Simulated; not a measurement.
CoSi: the effect of functional

CoSi:

```
CELL_PARAMETERS angstrom
2.79975 0.00000 0.00000
0.00000 2.79975 0.00000
0.00000 0.00000 2.79975
ATOMIC_POSITIONS crystal
Co 0.00000 0.00000 0.00000
Si 0.50000 0.50000 0.50000
```

Measurements of this composition are mostly on another form, of space group No. 198.

The cell isn't the ideal one: volume scaled by 1.02.

Alike in all runs:

* Program: an electronic-structure code
* Task: single point
* Potentials or basis: all-electron LAPW, scalar-relativistic
* Basis error allowed: 0.001 eV/atom
* k mesh: 10 × 10 × 10
* Occupations: fermi-dirac, width 0.05 eV
* Spin: collinear spin, ferromagnetic start
* Starting moments: [2.0, 0.0] μB

**Question.** One run gave: pressure -16.0 GPa; moment 0.45 μB. Which functional did it use?
A. r2SCAN
B. PBEsol
C. LDA

**Answer.** C.

```csv
functional,cutoff,pressure (GPa),moment (μB)
LDA,268 eV (chosen from the basis error),-16.0,0.45
PBEsol,267 eV (chosen from the basis error),-10.3,0.54
r2SCAN,267 eV (chosen from the basis error),-8.3,0.95
```

Wall time of the runs with 2 atoms in the input: PBEsol single point, 3.9 s; LDA single point, 4 s; r2SCAN single point, 8.7 s. They ran on 2 threads of AMD EPYC 9R45 (Zen 5). This isn't a like-for-like benchmark. The hosts were shared with other jobs. The program was a development build.
